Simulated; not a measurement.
LuTe: pressure against volume scale

All results are calculated. Periodic Kohn-Sham DFT of a crystal at fixed atoms, scaled to volume_scale times the given cell; pressure positive in compression, energy less spherical unpolarised free atoms, largest_vzz the field gradient of largest size among the nuclei.

The cell before it is scaled or strained (space group Fm-3m, No. 225):
```
LuTe
1.0
      0.0000     2.9805     2.9805
      2.9805     0.0000     2.9805
      2.9805     2.9805     0.0000
Lu Te
1 1
Direct
  0.00000 0.00000 0.00000
  0.50000 0.50000 0.50000
```

Settings of every row: method frozen-core PAW; functional PBE; relativity scalar; k mesh 12x12x12; filling fermi-dirac; smearing width 0.03 eV; wave cutoff 420 eV; paw set soft_2.

Atom start moment: 0 on all atoms.

Limits: no spin-orbit coupling on heavy atoms.

| row | volume scale | V (Å³/atom) | pressure (GPa) |
| --- | --- | --- | --- |
| 1 | 0.96 | 25.418 | 6.506 |
| 2 | 0.98 | 25.947 | 4.669 |
| 3 | 1 | 26.477 | ? |
| 4 | 1.02 | 27.006 | 1.519 |
| 5 | 1.04 | 27.536 | 0.186 |

Question: what pressure should row 3 give?

Worked fit of pressure. Take u = (V_r/V)^(2/3) − 1 with V_r = 26.477 Å³ an atom, which is twice the finite (Eulerian) strain; such expansions in the strain, on which the Birch-Murnaghan equation of state is built, carry the rest volume and the bulk modulus. The shown rows have u = 0.02759, 0.01357, -0.0131, -0.02581. Least squares give pressure = 3.0084 + 117.809 × u + 326.1 × u² GPa; a straight line predicts inner rows, each left out in turn, worse (root mean square 0.13 against 0.005 GPa). The rows lie off it by -0.001, 0.002, -0.002, 0.001. The withheld row has u = 0, so the fit gives 3.0084 + 117.809 × (0) + 326.1 × (0)² = 3.008 GPa.

The calculation gave 3.012 GPa. The fit lies 0.004 GPa (0.063 % of the column's range) below it; its largest miss of a shown row is 0.002 GPa.

Cost: 5 timed runs behind this (inputs of 2 atoms) needed 5.1 to 15 s of wall time each (median 6 s), on one thread of Intel Xeon 6975P-C (Granite Rapids). Launch command: `dft run input.yaml --threads 1 --pin off --max-ram 2048MiB --backend cpu --events-out ev --progress --plain --runs-dir out`. The hosts were shared with other jobs. The program was a development build.
